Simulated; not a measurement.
## TiB: enthalpy under pressure, worked through

Method: DFT r2SCAN, scalar-relativistic, plane waves, PAW. Settings: 500 eV cutoff, 14×14×14 k-mesh, Gaussian smearing of 0.10 eV, no spin polarisation.

Starting point, cell and atoms relaxed:

```xyz
2
Lattice="0.0000 2.4767 2.4767 2.4767 0.0000 2.4767 2.4767 2.4767 0.0000" Properties=species:S:1:pos:R:3 pbc="T T T"
Ti    3.7151    3.7151    3.7151
B     0.0000    0.0000    0.0000
```

Cell and atoms were relaxed at each target pressure within the start's symmetry (F-43m), at zero temperature; other phases can be more stable under pressure. H = E + PV with P the target; E is the free energy at the smearing used, whose derivative the pressure is, per atom and counted from zero pressure. The mesh named is that at zero pressure; some other pressures ran on another.

| P (GPa) | V (Å³/atom) | E − E0 (meV) | H − H0 (meV) |
| --- | --- | --- | --- |
| 0 | 15.193 | 0.0 | 0.0 |
| 2 | 14.913 | 1.7 | 187.9 |
| 5 | 14.530 | 10.1 | 463.6 |
| 10 | 13.991 | 35.3 | 908.6 |
| 20 | 13.116 | 116.8 | 1754.1 |
| 40 | 11.872 | 345.0 | 3308.9 |

Problem. Thermodynamics gives dH/dP = V along a relaxed path. Integrate V over P by the trapezoid rule and compare with the computed enthalpies.

Solution. With 1 eV/Å³ = 160.22 GPa, each step adds the mean volume times ΔP / 160.22:
| P (GPa) | ∫V dP (meV) | H − H0 (meV) | difference (meV) |
| --- | --- | --- | --- |
| 2 | 187.9 | 187.9 | 0.0 |
| 5 | 463.6 | 463.6 | 0.0 |
| 10 | 908.6 | 908.6 | 0.0 |
| 20 | 1754.6 | 1754.1 | 0.4 |
| 40 | 3314.2 | 3308.9 | 5.3 |

V(P) curves upward, so the trapezoid rule runs high; integrating a smooth curve through the same points (P as a polynomial of degree 4 in ln V) puts that excess at about 7.0 meV at 40 GPa, against the 5.3 meV found.

Problem. At 40 GPa, how much of the enthalpy change is stored energy and how much is the PV term?

Solution. E rises by 345 meV/atom and PV is 40 × 11.872 / 160.22 = 2964 meV/atom, so PV makes 90 % of ΔH. So between rival structures at high pressure a small difference in volume can outweigh the difference in energy: 1 % of this volume is worth 29.6 meV/atom at this pressure.

Problem. What bulk modulus do the lowest pressures give?

Solution. From the pressures that the runs reached, -1.95 GPa (15.488 Å³) and 2.02 GPa (14.913 Å³), B = −ΔP/Δln V = 3.97 / 0.0378 = 105 GPa, a mean over that range.

Time and hardware: 7 of the runs behind this (inputs of 2 atoms) took 15 to 37 s of wall time each (median 22 s), on one thread of AMD EPYC 7R43 (Zen 3) or Arm Neoverse V2. Of these: r2SCAN cell relaxation, 37 s. Launch command: `dft run input.yaml --threads 1 --pin off --max-ram 2560MiB --backend cpu --events-out ev --progress --plain --runs-dir out`. The hosts were shared with other jobs. The program was a development build.
